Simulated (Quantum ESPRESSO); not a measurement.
An input for Quantum ESPRESSO 7.5 (MgTe):

Contents of pw.in:

```
&CONTROL
  calculation = 'scf'
  prefix = 'pwscf'
  outdir = './tmp'
  pseudo_dir = './pseudo'
  tprnfor = .true.
  tstress = .true.
  disk_io = 'nowf'
/
&SYSTEM
  ibrav = 0
  nat = 2
  ntyp = 2
  ecutwfc = 86
  nbnd = 23
  input_dft = 'hf'
  occupations = 'smearing'
  smearing = 'mp'
  degauss = 0.00999582
  nqx1 = 2
  nqx2 = 2
  nqx3 = 2
  ecutfock = 129
  exxdiv_treatment = 'vcut_spherical'
  x_gamma_extrapolation = .false.
  tot_charge = 0.5
/
&ELECTRONS
  conv_thr = 1d-07
  electron_maxstep = 120
  mixing_beta = 0.7
  adaptive_thr = .true.
/
ATOMIC_SPECIES
Te   127.6000 Te.upf
Mg    24.3050 Mg.upf
CELL_PARAMETERS angstrom
   0.0000000000    3.2319988239    3.2319988239
   3.2319988239    0.0000000000    3.2319988239
   3.2319988239    3.2319988239    0.0000000000
ATOMIC_POSITIONS crystal
Te     0.2466460000    0.2529200000    0.2459850000
Mg     0.0105920000   -0.0214630000    0.0092450000
K_POINTS automatic
2 2 2 0 0 0
```

Potentials or basis: PseudoDojo 0.4.1 SR LDA stringent.

The run is started by

```bash
$ OMP_NUM_THREADS=1 mpirun -n 2 pw.x -in pw.in > pw.out
```

What does the program do with it?

The run stopped without a result. It printed:

pw.out:

```text
This program is part of the open-source Quantum ESPRESSO suite
     for quantum simulation of materials; please cite
         "P. Giannozzi et al., J. Phys.:Condens. Matter 21 395502 (2009);
         "P. Giannozzi et al., J. Phys.:Condens. Matter 29 465901 (2017);
         "P. Giannozzi et al., J. Chem. Phys. 152 154105 (2020);
     in publications or presentations arising from this work. More details at

     IMPORTANT: XC functional enforced from input :
     Exchange-correlation= HF
                           (   5   0   0   0   0   0   0)
[... 17 lines left out ...]
   0.3535534  -0.3535534  -0.3535534         5    1
   0.0000000  -0.7071068   0.0000000         7    1
   0.0000000   0.0000000  -0.7071068         8    1
   0.3535534   0.3535534   0.3535534         4    1

 %%%%%%%%%%%%%%%%%%%%%%%%%%%%%%%%%%%%%%%%%%%%%%%%%%%%%%%%%%%%%%%%%%%%%%%%%%%%%%
     Error in routine vcut_init (1):
     'vcut' Coulomb cutoff with non-orthogonal axis untested
 %%%%%%%%%%%%%%%%%%%%%%%%%%%%%%%%%%%%%%%%%%%%%%%%%%%%%%%%%%%%%%%%%%%%%%%%%%%%%%

     stopping ...

"abort". This may have caused other processes in the application to be
```

Timing: the HF single point behind this (2 atoms in its input) lasted 0.78 s of wall time on 2 MPI ranks of Arm Neoverse V1. The host was shared with other jobs, which can slow a run.
